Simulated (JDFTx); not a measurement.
# MgSe (F-43m) in JDFTx: equation of state

How stiff is MgSe in PBEsol, and what volume does it want? The cell is scaled to several volumes.

Everything below comes from runs of JDFTx 1.7.0 (patched build). Logs are shortened: lines on timing, memory, paths and dates and some standing lists are left out, and cuts for length are marked. The log counts tension as positive stress, the text compression.

## 1. The crystal as given

It takes space group F-43m (No. 216, cubic). Conventional cell: a = 5.938 Å, b = 5.938 Å, c = 5.938 Å, α = 90.00°, β = 90.00°, γ = 90.00°. Se (site symmetry -43m) is surrounded by 4 Mg at 2.57 Å. Mg (site symmetry -43m) has 4 Se at 2.57 Å as nearest neighbours.

The cell comes from a database or a generator and needn't be the stable form of this composition.

## 2. Equation of state, PBEsol, 24.60 Å³/atom (volume scaled by 0.94)

MgSe.in

```
lattice \
    0.0000000000     5.4959289007     5.4959289007 \
    5.4959289007     0.0000000000     5.4959289007 \
    5.4959289007     5.4959289007     0.0000000000
coords-type Lattice
ion Se     0.7500000000     0.7500000000     0.7500000000 1
ion Mg     0.0000000000     0.0000000000     0.0000000000 1

ion-species pseudo/Se.upf
ion-species pseudo/Mg.upf
elec-cutoff 43 344
elec-ex-corr gga-PBEsol
kpoint-folding 8 8 8
elec-smearing Fermi 0.0018374661
elec-n-bands 19
electronic-SCF nIterations 100 energyDiffThreshold 1e-09
electronic-minimize nIterations 30 energyDiffThreshold 1e-7
forces-output-coords Cartesian

dump-name run.$VAR
dump End Ecomponents EigStats BandEigs Kpoints Forces Stress
```

Potentials or basis: PseudoDojo-SR-PBEsol-0.4.1-standard with smoothed tails.

Run with:

```sh
$ jdftx -c 1 -i MgSe.in -o MgSe.out
```

What it wrote:

```text
*************** JDFTx 1.7.0 (patched build) ***************

Input parsed successfully to the following command list (including defaults):
[... the input with its defaults ...]

---------- Setting up symmetries ----------

Found 48 point-group symmetries of the bravais lattice
Found 24 space-group symmetries with basis
Applied RMS atom displacement 0 bohrs to make symmetries exact.

---------- Initializing the Grid ----------
R =
[            0      5.49593      5.49593  ]
[      5.49593            0      5.49593  ]
[      5.49593      5.49593            0  ]
unit cell volume = 332.012
G =
[  -0.571622   0.571622   0.571622  ]
[   0.571622  -0.571622   0.571622  ]
[   0.571622   0.571622  -0.571622  ]
Minimum fftbox size, Smin = [  68  68  68  ]
Chosen fftbox size, S = [  70  70  70  ]

---------- Initializing tighter grid for wavefunction operations ----------
R =
[            0      5.49593      5.49593  ]
[      5.49593            0      5.49593  ]
[      5.49593      5.49593            0  ]
unit cell volume = 332.012
G =
[  -0.571622   0.571622   0.571622  ]
[   0.571622  -0.571622   0.571622  ]
[   0.571622   0.571622  -0.571622  ]
Minimum fftbox size, Smin = [  48  48  48  ]
Chosen fftbox size, S = [  48  48  48  ]

---------- Exchange Correlation functional ----------
Initalized PBEsol GGA exchange.
Initalized PBEsol GGA correlation.

---------- Setting up pseudopotentials ----------
Width of ionic core gaussian charges (only for fluid interactions / plotting) set to 0

Reading pseudopotential file 'pseudo/Se.upf':
  'Se' pseudopotential, 'PBESOL' functional
  Generated using ONCVPSP code by D. R. Hamann
  16 valence electrons, 3 orbitals, 6 projectors, 1001 radial grid points, with lMax = 2
    3D    l: 2   occupation: 10.0   eigenvalue: -1.952113
    4S    l: 0   occupation:  2.0   eigenvalue: -0.635470
    4P    l: 1   occupation:  4.0   eigenvalue: -0.239251
  Core radius for overlap checks: 1.83 bohrs.

Reading pseudopotential file 'pseudo/Mg.upf':
  'Mg' pseudopotential, 'PBESOL' functional
  Generated using ONCVPSP code by D. R. Hamann
  10 valence electrons, 3 orbitals, 4 projectors, 1001 radial grid points, with lMax = 1
    2S    l: 0   occupation:  2.0   eigenvalue: -2.925002
    2P    l: 1   occupation:  6.0   eigenvalue: -1.710720
    3S    l: 0   occupation:  2.0   eigenvalue: -0.171965
  Core radius for overlap checks: 1.50 bohrs.

Initialized 2 species with 2 total atoms.

Folded 1 k-points by 8x8x8 to 512 k-points.

---------- Setting up k-points, bands, fillings ----------
Adding inversion symmetry to k-mesh for non-inversion-symmetric unit cell.
Reduced to 29 k-points under symmetry.
Computing the number of bands and number of electrons
Calculating initial fillings.
nElectrons:  26.000000   nBands: 19   nStates: 29

----- Setting up reduced wavefunction bases (one per k-point) -----
average nbasis = 4470.947 , ideal nbasis = 4471.467

---------- Setting up ewald sum ----------
Optimum gaussian width for ewald sums = 2.496156 bohr.
Real space sum over 1331 unit cells with max indices [  5  5  5  ]
Reciprocal space sum over 2197 terms with max indices [  6  6  6  ]

---------- Allocating electronic variables ----------
Initializing wave functions:  linear combination of atomic orbitals
Note: number of bands (19) exceeds available atomic orbitals (14)
Se pseudo-atom occupations:   s ( 2 )  p ( 4 )  d ( 10 )
Mg pseudo-atom occupations:   s ( 2 2 )  p ( 6 )
	FillingsUpdate:  mu: +0.287664232  nElectrons: 26.000000
LCAOMinimize: Iter:   0  F: -170.7038180579297091  |grad|_K:  2.353e-03  alpha:  1.000e+00
	FillingsUpdate:  mu: +0.263497318  nElectrons: 26.000000
LCAOMinimize: Iter:   1  F: -170.7239148065582981  |grad|_K:  3.873e-05  alpha:  6.600e-01  linmin:  8.090e-03  cgtest: -7.877e-02
	FillingsUpdate:  mu: +0.263545309  nElectrons: 26.000000
LCAOMinimize: Iter:   2  F: -170.7239221526167512  |grad|_K:  4.357e-06  alpha:  9.391e-01  linmin: -1.056e-03  cgtest:  1.105e-01
	FillingsUpdate:  mu: +0.263584985  nElectrons: 26.000000
LCAOMinimize: Iter:   3  F: -170.7239222189378722  |grad|_K:  4.753e-07  alpha:  6.673e-01  linmin: -5.850e-05  cgtest:  1.429e-04
	FillingsUpdate:  mu: +0.263582857  nElectrons: 26.000000
LCAOMinimize: Iter:   4  F: -170.7239222200612687  |grad|_K:  2.090e-08  alpha:  9.496e-01  linmin: -3.709e-06  cgtest: -9.734e-04
LCAOMinimize: Converged (|Delta F|<1.000000e-06 for 2 iters).

-------- Electronic minimization -----------
Will mix electronic density at each iteration.
	FillingsUpdate:  mu: +0.263582857  nElectrons: 26.000000
	FillingsUpdate:  mu: +0.250958285  nElectrons: 26.000000
SCF: Cycle:  0   F: -170.777151013699893   dF: -5.323e-02   |Residual|: 1.001e-01   |deigs|: 1.209e-01
	FillingsUpdate:  mu: +0.239873734  nElectrons: 26.000000
SCF: Cycle:  1   F: -170.790813488073439   dF: -1.366e-02   |Residual|: 3.728e-02   |deigs|: 3.269e-02
	FillingsUpdate:  mu: +0.234886637  nElectrons: 26.000000
SCF: Cycle:  2   F: -170.792742964981443   dF: -1.929e-03   |Residual|: 8.790e-03   |deigs|: 1.674e-02
	FillingsUpdate:  mu: +0.235867657  nElectrons: 26.000000
SCF: Cycle:  3   F: -170.792766036561488   dF: -2.307e-05   |Residual|: 1.763e-03   |deigs|: 3.135e-03
	FillingsUpdate:  mu: +0.235815812  nElectrons: 26.000000
SCF: Cycle:  4   F: -170.792769284598734   dF: -3.248e-06   |Residual|: 9.208e-04   |deigs|: 7.102e-04
	FillingsUpdate:  mu: +0.235974937  nElectrons: 26.000000
SCF: Cycle:  5   F: -170.792769622195522   dF: -3.376e-07   |Residual|: 2.067e-04   |deigs|: 3.770e-04
	FillingsUpdate:  mu: +0.235976428  nElectrons: 26.000000
SCF: Cycle:  6   F: -170.792769657035876   dF: -3.484e-08   |Residual|: 1.086e-04   |deigs|: 5.269e-05
	FillingsUpdate:  mu: +0.235996896  nElectrons: 26.000000
SCF: Cycle:  7   F: -170.792769670838368   dF: -1.380e-08   |Residual|: 3.067e-05   |deigs|: 4.988e-05
	FillingsUpdate:  mu: +0.235994153  nElectrons: 26.000000
SCF: Cycle:  8   F: -170.792769673747500   dF: -2.909e-09   |Residual|: 1.045e-05   |deigs|: 2.790e-05
	FillingsUpdate:  mu: +0.235996321  nElectrons: 26.000000
SCF: Cycle:  9   F: -170.792769674640340   dF: -8.928e-10   |Residual|: 3.151e-06   |deigs|: 1.945e-05
	FillingsUpdate:  mu: +0.235996411  nElectrons: 26.000000
SCF: Cycle: 10   F: -170.792769674949767   dF: -3.094e-10   |Residual|: 1.525e-06   |deigs|: 3.299e-05
SCF: Converged (|Delta E|<1.000000e-09 for 2 iters).

Setting wave functions to eigenvectors of Hamiltonian

# Stress tensor in Cartesian coordinates [Eh/a0^3]:
[ -0.000113062            0            0  ]
[            0 -0.000113062            0  ]
[            0            0 -0.000113062  ]

# Ionic positions in lattice coordinates:
ion Se   0.750000000000000   0.750000000000000   0.750000000000000 1
ion Mg   0.000000000000000   0.000000000000000   0.000000000000000 1

# Forces in Cartesian coordinates:
force Se  -0.000000000000000   0.000000000000000  -0.000000000000000 1
force Mg  -0.000000000000000   0.000000000000000  -0.000000000000000 1

# Energy components:
   Eewald =      -85.9195252941182588
       EH =       62.3059663046114949
     Eloc =     -166.7699516639419244
      Enl =      -70.5805018329721179
      Exc =      -31.8219986665196117
 Exc_core =        9.7100871026468791
       KE =      112.2831543753437984
-------------------------------------
     Etot =     -170.7927696749497670
       TS =        0.0000000000000012
-------------------------------------
        F =     -170.7927696749497670

IonicMinimize: Iter:   0  F: -170.792769674949767  |grad|_K:        nan
IonicMinimize: None of the convergence criteria satisfied after 0 iterations.

#--- Lowdin population analysis ---
# oxidation-state Se -1.239
# oxidation-state Mg +1.376

Dumping 'run.eigStats' ...
	eMin: -2.533582 at state 0 ( [ +0.000000 +0.000000 +0.000000 ] spin 0 )
	HOMO: +0.182494 at state 0 ( [ +0.000000 +0.000000 +0.000000 ] spin 0 )
	mu  : +0.235996
	LUMO: +0.284621 at state 0 ( [ +0.000000 +0.000000 +0.000000 ] spin 0 )
	eMax: +0.698886 at state 20 ( [ +0.000000 +0.500000 +0.500000 ] spin 0 )
	HOMO-LUMO gap: +0.102127
	Optical gap  : +0.102127 at state 0 ( [ +0.000000 +0.000000 +0.000000 ] spin 0 )
Done!
[note: mu as printed may lie anywhere between the filled and the empty levels]
```

Wall time 2 min (1 thread of Arm Neoverse V1, shared host); peak memory 0.19 GiB.

What came out:

```yaml
Free_energy: -4647.5080 eV
Pressure: 3.3 GPa
Band_gap_on_the_k_mesh: 2.78 eV, direct
Loewdin_charges: Se -1.24; Mg +1.38 e
```

## 3. Equation of state, PBEsol, 25.12 Å³/atom (volume scaled by 0.96)

MgSe.in, as its differences from that of step 2:

```diff
@@ -1,5 +1,5 @@
 lattice \
-    0.0000000000     5.4959289007     5.4959289007 \
-    5.4959289007     0.0000000000     5.4959289007 \
-    5.4959289007     5.4959289007     0.0000000000
+    0.0000000000     5.5346339006     5.5346339006 \
+    5.5346339006     0.0000000000     5.5346339006 \
+    5.5346339006     5.5346339006     0.0000000000
 coords-type Lattice
```

Potentials or basis: PseudoDojo-SR-PBEsol-0.4.1-standard with smoothed tails.

Run with:

```sh
$ jdftx -c 1 -i MgSe.in -o MgSe.out
```

Run time: 2 min. Hardware: 1 thread of Arm Neoverse V1, shared host; peak memory 0.19 GiB.

It converged, with:

- Free energy: -4647.5258 eV
- Pressure: 2.1 GPa
- Band gap on the k mesh: 2.69 eV, direct
- Loewdin charges: Se -1.24; Mg +1.37 e

## 4. Equation of state, PBEsol, 25.65 Å³/atom (volume scaled by 0.98)

MgSe.in, as its differences from that of step 3:

```diff
@@ -1,5 +1,5 @@
 lattice \
-    0.0000000000     5.5346339006     5.5346339006 \
-    5.5346339006     0.0000000000     5.5346339006 \
-    5.5346339006     5.5346339006     0.0000000000
+    0.0000000000     5.5728049958     5.5728049958 \
+    5.5728049958     0.0000000000     5.5728049958 \
+    5.5728049958     5.5728049958     0.0000000000
 coords-type Lattice
```

Run with:

```sh
$ jdftx -c 1 -i MgSe.in -o MgSe.out
```

Run time: 2 min. Hardware: 1 thread of Arm Neoverse V1, shared host; peak memory 0.19 GiB.

Results (log left out):

```yaml
Free_energy: -4647.5359 eV
Pressure: 1.0 GPa
Band_gap_on_the_k_mesh: 2.60 eV, direct
Loewdin_charges: Se -1.23; Mg +1.37 e
```

## 5. Equation of state, PBEsol, 26.17 Å³/atom

MgSe.in, as its differences from that of step 4:

```diff
@@ -1,5 +1,5 @@
 lattice \
-    0.0000000000     5.5728049958     5.5728049958 \
-    5.5728049958     0.0000000000     5.5728049958 \
-    5.5728049958     5.5728049958     0.0000000000
+    0.0000000000     5.6104602259     5.6104602259 \
+    5.6104602259     0.0000000000     5.6104602259 \
+    5.6104602259     5.6104602259     0.0000000000
 coords-type Lattice
```

Run with:

```sh
$ jdftx -c 1 -i MgSe.in -o MgSe.out
```

It took 2 min on 1 thread of Arm Neoverse V1, shared host; peak memory 0.19 GiB.

The run converged. Its results:

```yaml
Free_energy: -4647.5391 eV
Pressure: 0.0 GPa
Band_gap_on_the_k_mesh: 2.51 eV, direct
Loewdin_charges: Se -1.23; Mg +1.37 e
```

## 6. Equation of state, PBEsol, 26.69 Å³/atom (volume scaled by 1.02)

MgSe.in, as its differences from that of step 5:

```diff
@@ -1,5 +1,5 @@
 lattice \
-    0.0000000000     5.6104602259     5.6104602259 \
-    5.6104602259     0.0000000000     5.6104602259 \
-    5.6104602259     5.6104602259     0.0000000000
+    0.0000000000     5.6476166744     5.6476166744 \
+    5.6476166744     0.0000000000     5.6476166744 \
+    5.6476166744     5.6476166744     0.0000000000
 coords-type Lattice
```

Potentials or basis: PseudoDojo-SR-PBEsol-0.4.1-standard with smoothed tails.

Run with:

```sh
$ jdftx -c 1 -i MgSe.in -o MgSe.out
```

Wall time 2.1 min (1 thread of Arm Neoverse V1, shared host); peak memory 0.19 GiB.

It converged, with:

* Free energy: -4647.5361 eV
* Pressure: -0.9 GPa
* Band gap on the k mesh: 2.43 eV, direct
* Loewdin charges: Se -1.22; Mg +1.36 e

## 7. Equation of state, PBEsol, 27.22 Å³/atom (volume scaled by 1.04)

MgSe.in, as its differences from that of step 6:

```diff
@@ -1,5 +1,5 @@
 lattice \
-    0.0000000000     5.6476166744     5.6476166744 \
-    5.6476166744     0.0000000000     5.6476166744 \
-    5.6476166744     5.6476166744     0.0000000000
+    0.0000000000     5.6842905375     5.6842905375 \
+    5.6842905375     0.0000000000     5.6842905375 \
+    5.6842905375     5.6842905375     0.0000000000
 coords-type Lattice
```

Run with:

```sh
$ jdftx -c 1 -i MgSe.in -o MgSe.out
```

Run time: 2.1 min. Hardware: 1 thread of Arm Neoverse V1, shared host; peak memory 0.19 GiB.

It converged, with:

| Item | Value |
| --- | --- |
| Free energy | -4647.5275 eV |
| Pressure | -1.7 GPa |
| Band gap on the k mesh | 2.35 eV, direct |
| Loewdin charges | Se -1.22; Mg +1.36 e |

[end of part 1 of 2]
